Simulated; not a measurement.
**TaMoW: band structure with PBEsol**

The system is TaMoW.

```xyz
3
Lattice="0.0000 2.2861 6.7469 1.6019 0.0000 6.7469 1.6019 2.2861 0.0000" Properties=species:S:1:pos:R:3 pbc="T T T"
W     1.6019    2.2861    4.5351
Ta    1.6019    2.2861    8.9910
Mo    1.6019    2.2861   13.4613
```

The cell comes from a database or a generator and needn't be the stable form of this composition.

```yaml
Program: an electronic-structure code
Task: band structure
Functional: PBEsol
Potentials_or_basis: built-in PAW
Cutoff: "420 eV (not typed: the program's choice for these potentials)"
k_mesh: 10 × 10 × 10
Occupations: fermi-dirac, width 0.05 eV
Spin: spin-orbit coupling, no magnetisation
Path: "[[\"G\", \"Y\", \"T\", \"Z\", \"G\", \"X\", \"A1\", \"Y\"], [\"T\", \"X1\"], [\"X\", \"A\", \"Z\"], [\"L\", \"G\"]]"
Points_for_each_segment_of_the_path: 14
```

| Property | Result |
| --- | --- |
| Pressure | -5.8 GPa |
| Largest force | 0.050 eV/Å |
| Band gap on the k mesh | none (metal or under the smearing width) |

Forces in eV/Å, atoms in the order of the input:
```
W    0.000  0.000 -0.050
Ta   0.000  0.000  0.009
Mo   0.000  0.000  0.041
```

Stress tensor (GPa, compression positive):
```
-6.29  0.00  0.00
 0.00 -5.46  0.00
 0.00  0.00 -5.74
```

Levels at the corners of the path, in eV from the Fermi level:
```tsv
point	band 36	band 37	band 38	band 39	band 40	band 41	band 42	band 43	band 44	band 45
Γ	-0.76	-0.72	-0.72	-0.51	-0.51	-0.13	-0.13	-0.01	-0.01	1.84
Y	-2.71	1.29	1.29	1.57	1.57	2.00	2.00	2.36	2.36	2.67
T	-1.44	-1.17	-1.17	-0.87	-0.87	0.88	0.88	1.46	1.46	4.25
Z	-0.90	-0.46	-0.46	-0.34	-0.34	0.04	0.04	1.36	1.36	1.40
Γ	-0.76	-0.72	-0.72	-0.51	-0.51	-0.13	-0.13	-0.01	-0.01	1.84
X	-1.93	-1.65	-1.63	-1.47	-1.46	2.18	2.38	2.48	2.51	2.73
A1	-2.60	-1.03	-0.98	-0.90	-0.87	-0.64	-0.61	2.21	2.25	3.04
Y	-2.71	1.29	1.29	1.57	1.57	2.00	2.00	2.36	2.36	2.67
T	-1.44	-1.17	-1.17	-0.87	-0.87	0.88	0.88	1.46	1.46	4.25
X1	-1.93	-1.65	-1.63	-1.47	-1.46	2.18	2.38	2.48	2.51	2.73
X	-1.93	-1.65	-1.63	-1.47	-1.46	2.18	2.38	2.48	2.51	2.73
A	-2.60	-1.03	-0.98	-0.90	-0.87	-0.64	-0.61	2.21	2.25	3.04
Z	-0.90	-0.46	-0.46	-0.34	-0.34	0.04	0.04	1.36	1.36	1.40
L	-1.99	-0.77	-0.77	-0.44	-0.44	1.51	1.51	1.75	1.75	2.34
Γ	-0.76	-0.72	-0.72	-0.51	-0.51	-0.13	-0.13	-0.01	-0.01	1.84
```

Wall time 3 min on 2 threads of Arm Neoverse N1 (shared host), peak memory 0.98 GiB.

Caveat: the PAW data sets come from PBE, with cores solved anew for the run's functional, which leaves a small shift of forces and pressure.
